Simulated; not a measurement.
The geometry is COD entry 9008769, unchecked; take it as a test cell. The listed cell was then made from it by scaling, straining or moving an atom.

An input for YTe: DFT, PBE, PAW with the program's default frozen-core files, scalar-relativistic.

```yaml
crystal:
  lattice:
    - [0.0, 3.0248977104, 3.0932125]
    - [3.0248977104, 0.0, 3.0932125]
    - [3.0248977104, 3.0248977104, 0.0]
  atoms:
    - { symbol: "Y", position: [0.0, 0.0, 0.0] }
    - { symbol: Te, position: [0.5, 0.5, 0.5] }
kpoints:
  mp_grid: { grid: [9, 9, 9] }
scf:
  occupations: { method: fermi_dirac, width: 0.08 }
hamiltonian:
  xc: pbe
  pseudopotentials: { kind: paw }
output:
  forces: true
  stress: true
  eigenvalues: true
  efg: { contact_densities: true }
```

Set-up and iterations as logged by the program (the results part is left out, to be predicted):

```
Engine: dft
Pseudopotentials: kind: paw
Pseudopotential: Y, paw, valence charge 11, recommended cutoff 420 eV (normal)
Pseudopotential: Te, paw, valence charge 16, recommended cutoff 420 eV (normal)
Functional definition: PBE
  parameter kappa = 0.804
  parameter beta = 0.06672455060314922
  exchange = pbe_x(kappa = kappa, mu = beta*pi^2/3)
  correlation = pbe_c(beta = beta)
Crystal: 2 atoms, lattice volume = 56.606 Å³
Basis set: ecut = 420 eV, 1091 PW (Γ), exchange–correlation on 60×60×60 points (8 copies of the dense FFT grid, shifted against one another)
Bands: 18, of which v1, the nominal top of the filled ones, is band 14 counted from 1 (13 counted from 0)
Symmetry: 16 space group operations
Space group: I4/mmm (ITA 139), of the structure as read, at distance tolerance 3.8e-5 Å
k-points: 75 of 729
Non-local potential: Y, projectors of the file, l = 0: 3, l = 1: 2, l = 2: 2, l = 3: 1
Non-local potential: Te, projectors of the file, l = 0: 2, l = 1: 2, l = 2: 2, l = 3: 2
PAW form: soft (Blöchl's): semilocal exchange-correlation on the pseudo side does not see the compensation charge
PAW one-centre angular grid: Y, 590 points (default); XC on 64 Gauss nodes
PAW one-centre angular grid: Te, 590 points (default); XC on 64 Gauss nodes
Initial density: superposition of atomic densities (neutral atoms: chi_scale 0, normalization atom), corrected by the library's trained network
Initial wavefunctions: pseudopotential atomic-orbital guess
Functional: x = pbe(κ = 0.804, μ = 0.2195149727645171), c = pbe(β = 0.06672455060314922)
SCF iter   1: F=—  HF=-10831.260835 eV  |F-HF|=—  |Δ(HF+E_count)|=         —  Δρ=1.09e-3  dr2=8.86e-4  ethr=1.77e-3  ⟨swp⟩=6.1  Hψ=15653  notcnv=0  defer=3
automatic band count: the SCF goes on with 22 bands, as 18 were too few: the levels above may hold too much charge
SCF iter   2: F=—  HF=-10831.259915 eV  |F-HF|=—  |Δ(HF+E_count)|=   9.20e-4  Δρ=7.86e-4  dr2=5.87e-4  ethr=3.28e-6  ⟨swp⟩=2.2  Hψ=3250  notcnv=0  defer=4
SCF iter   3: F=—  HF=-10831.259865 eV  |F-HF|=—  |Δ(HF+E_count)|=   5.05e-5  Δρ=3.02e-4  dr2=6.39e-5  ethr=2.18e-6  ⟨swp⟩=2.0  Hψ=2470  notcnv=0  defer=4
SCF iter   4: F=—  HF=-10831.259856 eV  |F-HF|=—  |Δ(HF+E_count)|=   8.57e-6  Δρ=1.87e-4  dr2=1.91e-5  ethr=2.37e-7  ⟨swp⟩=2.0  Hψ=1874  notcnv=0  defer=4
SCF iter   5: F=—  HF=-10831.259842 eV  |F-HF|=—  |Δ(HF+E_count)|=   1.42e-5  Δρ=2.32e-5  dr2=3.76e-7  ethr=7.09e-8  ⟨swp⟩=2.0  Hψ=2516  notcnv=0  defer=4
SCF iter   6: F=-10831.259842 eV  HF=-10831.259842 eV  |F-HF|=4.65e-8  |Δ(HF+E_count)|=   2.06e-7  Δρ=9.63e-6  dr2=3.85e-8  ethr=3.70e-10  ⟨swp⟩=8.7  Hψ=7409  notcnv=0
```

Spin polarisation is left out, and whether a magnetic state lies lower isn't shown here.

(1) What pressure will this run report?

Answers

(1) 2.53 GPa (positive in compression).

The run behind this (2 atoms in its input) took 6 s of wall time on one thread (processor not recorded). The program was a development build.
